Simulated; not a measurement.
## MgCl2 (P-3m1), clamped-ion strain scan

Computed with DFT PBEsol, scalar-relativistic, plane waves, PAW. The runs took a 420 eV cutoff, a Γ-centred 9×9×4 mesh and Gaussian smearing (0.05 eV). No spin polarisation. Energies are free energies at this smearing, counted from the undisturbed cell; pressure is positive in compression.

The undisturbed cell (as given, not relaxed at this level; it stands at -0.2 GPa; this form isn't the usual structure):

```
Mg Cl
1.0
     3.64100    0.00000    0.00000
    -1.82050    3.15320    0.00000
     0.00000    0.00000    5.92700
Mg Cl
1 2
Direct
  0.00000 0.00000 0.00000
  0.33333 0.66667 0.23000
  0.66667 0.33333 0.77000
```

The cell holds layers and no dispersion correction was added, so their binding is poorly described.

The cell is strained by ε times the Voigt pattern (1, 0, 0, 0, 0, 0) (xx, yy, zz, yz, xz, xy; engineering shear) with fractional coordinates fixed.

| ε | ΔE (meV/atom) | stress summed along the pattern (GPa, tension positive) | pressure (GPa) | gap on the mesh (eV) |
| --- | --- | --- | --- | --- |
| -0.0400 | 7.6 | -3.29 | 1.9 | 5.68 |
| -0.0300 | 3.7 | -2.25 | 1.3 | 5.60 |
| -0.0200 | 1.2 | -1.29 | 0.8 | 5.53 |
| -0.0100 | 0.0 | -0.40 | 0.3 | 5.45 |
| 0.0000 | 0.0 | 0.43 | -0.2 | 5.37 |
| 0.0100 | 1.2 | 1.20 | -0.7 | 5.30 |
| 0.0200 | 3.4 | 1.91 | -1.1 | 5.22 |
| 0.0300 | 6.6 | 2.57 | -1.5 | 5.14 |
| 0.0350 | 8.5 | 2.89 | -1.7 | 5.10 |
| 0.0400 | 10.6 | 3.19 | -1.9 | 5.06 |

Cost: 10 of the runs behind this (PBEsol single point; inputs of 3 atoms) took 2.2 to 7.1 s of wall time each (median 4.4 s), on one thread (processor not recorded). The program was a development build.
